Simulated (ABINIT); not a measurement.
A run of ABINIT 10.8.3 (patched build):

File run.abi:

```
# Pseudopotentials
pp_dirpath "./"
pseudos "Ir.upf, Al.upf"

# Structure
acell 3*1.0
rprim
     5.6588885317     0.0000000000     0.0000000000
     0.0000000000     5.6588885317     0.0000000000
     0.0000000000     0.0000000000     5.6588885317
ntypat 2
znucl 77 13
natom 2
typat 1 2
xred
     0.5000000000     0.5000000000     0.5000000000
     0.0000000000     0.0000000000     0.0000000000

# Plane-wave basis
ecut 26.0

# k points
kptopt 1
ngkpt 7 7 7
nshiftk 1
shiftk 0.0 0.0 0.0

# Exchange and correlation
ixc 7

# Bands and occupations
nband 14
occopt 3
tsmear 0.00183747

# SCF cycle
nstep 100
tolvrs 1.0e-10

# Output
iomode 3
prtwf 0
prtden 0
prteig 0
prtebands 0
enunit 1
```

Potentials or basis: PseudoDojo NC SR LDA v0.4.1 standard.

Command:

```console
$ mpirun --bind-to none -np 4 abinit run.abi > log 2>&1
```

Hardware: 4 MPI ranks on Intel(R) Xeon(R) 6975P-C (Granite Rapids) (shared host).

Estimate the wall time of this run.

Wall time 2.7 s on 4 MPI ranks on Intel(R) Xeon(R) 6975P-C (Granite Rapids), on a shared host, peak memory 0.2 GiB a rank. Counts: scf iterations 8, mpi ranks 4, k points 20, bands 14, plane waves 1165.
